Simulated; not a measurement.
TiRh3:

```xyz
4
Lattice="3.8220 0.0000 0.0000 0.0000 3.8220 0.0000 0.0000 0.0000 3.8220" Properties=species:S:1:pos:R:3 pbc="T T T"
Rh    1.9110    1.9110    0.0000
Rh    1.9110    0.0000    1.9110
Rh    0.0000    1.9110    1.9110
Ti    0.0000    0.0000    0.0000
```

Base run:

* Program: an electronic-structure code
* Functional: PBEsol
* Potentials or basis: all-electron LAPW, scalar-relativistic
* Cutoff: 254 eV
* Density cutoff: 1017 eV
* Basis error allowed: 0.002 eV/atom
* k mesh: 7 × 7 × 7
* Occupations: fermi-dirac, width 0.05 eV
* Spin: no spin polarisation

Its results: pressure -4.3 GPa.

Problem. The run is repeated on the same cell with these changes: functional from PBEsol to r2SCAN. What comes out?

Solution. Pressure -0.1 GPa.

Not every run made on this cell is shown here.

Of two timed runs behind this (inputs of 4 atoms), the shorter took 20 s of wall time and the longer 28 s, on 2 threads of AMD EPYC 7R43 (Zen 3). The hosts were shared, so the times are rough. The program was a development build.
